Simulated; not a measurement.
# TiNi: computed properties

The calculation used DFT PBE, scalar-relativistic, plane waves, PAW.

Cutoff 420 eV; k points 14×14×14 on the computed 2-atom cell (Γ-centred); Gaussian smearing, width 0.10 eV; no spin polarisation.

The structure is relaxed at this level of theory with its symmetry kept. Whether it is the stable form of this composition wasn't checked.

```
CELL_PARAMETERS angstrom
3.01129 0.00000 0.00000
0.00000 3.01129 0.00000
0.00000 0.00000 3.01129
ATOMIC_POSITIONS crystal
Ti 0.50000 0.50000 0.50000
Ni 0.00000 0.00000 0.00000
```

Problem. Formation energy from the elements' standard states (uncorrected)?

Solution. -0.360 eV/atom.

Problem. Density of states at the Fermi level?

Solution. 2.76 states/eV per cell.

Problem. Löwdin character within 0.5 eV of the Fermi level?

Solution. Ti 3d 62 %, Ni 3d 27 %, unprojected 7 %.

Problem. Bulk modulus?

Solution. 160 GPa.

Problem. Its pressure derivative?

Solution. 4.2.

Problem. Bader charges (e)?

Solution. Ti (1 in the cell) 1.21, Ni (1 in the cell) -1.21.

Spin polarisation was left out, and a magnetic state may lie lower.

A ferromagnetic start lost its moments in a first run, so spin was left out; other magnetic orders weren't tried.

Run times: 11 of the runs behind this needed 2.8 to 42 s of wall time each (median 3.6 s), on 1 to 4 threads of Arm Neoverse V1 (where recorded). Among them: PBE single point (8 runs), 2.8 to 23 s each on one thread; PBE cell relaxation, 42 s on one thread. The times give a sense of scale, and aren't a controlled comparison. Some hosts were shared, and the program was a development build.
